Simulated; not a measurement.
A crystal relaxed with r2SCAN has space group P-3m1 (No. 164) and a = 5.788 Å, c = 7.110 Å.

```
atom  site       x       y       z
  Ba    2d  0.6667  0.3333  0.3351
  Ba    1a  0.0000  0.0000  0.0000
  Xx    2d  0.3333  0.6667  0.1774
  Zn    1b  0.0000  0.0000  0.5000
   O    6i  0.8278  0.1722  0.6758
   O    3e  0.5000  0.0000  0.0000
```

With r2SCAN the valence top lies at A and the conduction bottom at Γ, 3.36 eV higher; the smallest vertical gap, at Γ–A (0.30 of the way from Γ), is 3.58 eV. HSE06 gives an indirect gap of 4.35 eV, from A to Γ; the least direct gap is 4.57 eV at Γ–A (0.30 of the way from Γ). The PBE gap is indirect, 2.96 eV (A to Γ), below the direct gap of 3.17 eV at Γ–A (0.30 of the way from Γ). Meshes: r2SCAN 6×6×4, HSE06 6×6×2, PBE 6×6×4. r2SCAN's ε∞ is 4.8 along x and y, 4.7 along z.

**Question.** Which element is Xx?
A. Sb
B. Nb
C. V
D. Ta

**Answer.** B. Xx is Nb: Ba3Nb2ZnO9 (P-3m1) from a database structure. Around Ba lie 12 O at 2.90–2.91 Å; around Ba lie 12 O at 2.88–2.89 Å; around Nb lie 6 O at 1.92–2.09 Å; around Zn lie 6 O at 2.13 Å; around O lie 1 Nb at 1.92 Å and 1 Zn at 2.13 Å and 4 Ba at 2.88–2.91 Å; around O lie 2 Nb at 2.09 Å and 4 Ba at 2.89–2.91 Å.

The values are computed, spin-unpolarised, and not measurements.

Spin-orbit coupling is left out.

The meshes of the hybrids are coarse, so their gaps aren't converged to the digits shown.

For a response run the program warns that the ground state's bands aren't all converged, so ε∞ carries an extra error.

Run times: 7 timed runs behind this (inputs of 15 atoms) needed 8.2 s to 4 min of wall time each (median 34 s), on one NVIDIA H100 GPU, with 2 threads of AMD EPYC 7R13 (Zen 3). Among them: r2SCAN single point, 8.2 s; PBE band structure, 9.3 s; r2SCAN relaxation, 21 s; PBE relaxation, 34 s; HSE06 single point, 3 min. Each time covers all that its run computed. The hosts were shared, and the program was a development build.
